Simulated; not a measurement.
# CsCl: strain and displacement

```xyz
2
Lattice="0.0000 3.5100 3.5100 3.5100 0.0000 3.5100 3.5100 3.5100 0.0000" Properties=species:S:1:pos:R:3 pbc="T T T"
Cs    0.0000    0.0000    0.0000
Cl    3.5100    3.5100    3.5100
```

Atom numbers follow the list: Cs1, Cl2.

The cell is COD entry 9008620, as deposited and not checked against the literature; nothing was relaxed.

Spin–orbit coupling is left out, though it moves levels of the heavy atoms by tenths of an eV or more.

All numbers below come from DFT, PBE, all-electron LAPW, scalar-relativistic.

Settings: a Γ-centred 6×6×6 k mesh, Fermi–Dirac smearing of 0.02 eV, basis error target 0.5 meV/atom, no spin polarisation.

The unchanged cell is at 0.32 GPa, so energy changes include a term −P ΔV where the volume moves.

x, y and z are the Cartesian axes of the cell as listed; fractional coordinates follow a strain, and an engineering shear is twice the off-diagonal strain component.

(1) With this change (z strained by -2 % at fixed volume), what becomes of the energy and stress and gap?

With equal xy, yz and zx engineering shear strains of -4 %: energy change +2 meV/atom; stress change (xx, yy, zz, yz, xz, xy) -0.01, -0.01, -0.01, 0.13, 0.13, 0.13 GPa, compression positive; gap on the k mesh 4.91 → 4.88 eV.

With atom 1 (Cs) moved by (0.1155, 0.1155, 0.1155) Å: energy change +9 meV/atom; stress change (xx, yy, zz, yz, xz, xy) 0.15, 0.15, 0.15, -0.04, -0.04, -0.04 GPa, compression positive; change of the force on Cs1 (-0.102, -0.102, -0.102) eV/Å; gap on the k mesh 4.91 → 4.91 eV.

(2) What force constant does this one finite step give for Cs1 along its displacement (all its periodic images move with it)?

## Answers

(1) Energy change +2 meV/atom; stress change (xx, yy, zz, yz, xz, xy) -0.23, -0.23, 0.58, 0.00, 0.00, 0.00 GPa, compression positive; gap on the k mesh 4.91 → 4.85 eV.

(2) k = −ΔF·u/|u|² = 0.88 eV/Å², so the force pulls the atom back.

Run times: 4 timed runs behind this (inputs of 2 atoms) took 5.9 to 10 s of wall time each, on one thread (processor not recorded). The program was a development build.
